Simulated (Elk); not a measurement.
**Cu L3-edge absorption of ZnCu**

```yaml
crystal:
  lattice:
    - [2.94500, 0.00000, 0.00000]
    - [0.00000, 2.94500, 0.00000]
    - [0.00000, 0.00000, 2.94500]
  atoms:
    - { symbol: Zn, position: [0.50000, 0.50000, 0.50000] }
    - { symbol: Cu, position: [0.00000, 0.00000, 0.00000] }
```

Atom numbers follow the list: Zn1, Cu2.

Conventional cell: a = 2.945 Å, b = 2.945 Å, c = 2.945 Å, α = 90.00°, β = 90.00°, γ = 90.00°. Around Zn (atom 1) lie 8 Cu at 2.55 Å. Cu (atom 2) has 8 Zn at 2.55 Å as nearest neighbours.

The cell is COD entry 9008814, as deposited and not checked against the literature; nothing was relaxed.

Level of theory: DFT, PBE, all-electron APW+lo, Dirac cores, scalar-relativistic bands with second-variational spin-orbit coupling in Elk 11.2.3 with local patches.

Sampling and basis: a Γ-centred 11×11×11 k mesh, Fermi–Dirac smearing of 0.272 eV, R·Kmax = 8 on the mean sphere radius, lmax = 10, no spin polarisation; no run of a second program bears this one out, and levels, gaps and moments can depend on Elk's basis and start; second-variational spin–orbit splittings of p shells run somewhat low.

The Cu 2p shell is put among the bands by a local orbital, and Im ε is summed over dipole transitions between independent particles: no core hole and no many-body shifts, Lorentzian width 0.27 eV, then smoothed by a Gaussian of σ = 0.45 eV. The mean is that of the xx, yy and zz components. Energies count from the threshold (the core level to the lowest empty state), 909 eV on the Kohn–Sham scale; measured edges lie higher. Transitions from the deeper spin–orbit partner start 20.2 eV higher and lie outside the range shown. Heights depend on the basis, and the smearing of the occupations adds weight just under the threshold. Peak positions grow less certain, by 1 to 2 eV, past some 12 eV over an onset, and fine ripples come from the finite k mesh.

Q: Where do the distinct peaks (prominence of 5 units or more within the range shown) of the orientation-averaged spectrum lie (height, with the largest as 100)?

A: 2.8 eV (100), 12.9 eV (55).

Q: Tabulate the spectrum, scaled to 100 at the maximum of the mean.

A: 
```tsv
E − threshold (eV)	mean
-1.4	10
-0.4	33
0.6	61
1.6	72
2.6	98
3.6	85
4.6	72
5.6	65
6.6	62
7.6	55
8.5	52
9.5	47
10.5	46
11.5	48
12.5	52
13.5	51
14.5	49
15.5	45
16.5	38
17.5	40
```

Cost: the Elk run behind this (2 atoms in its input) took 7.9 min of wall time on one thread (processor not recorded). Command: `OMP_NUM_THREADS=1 elk`.
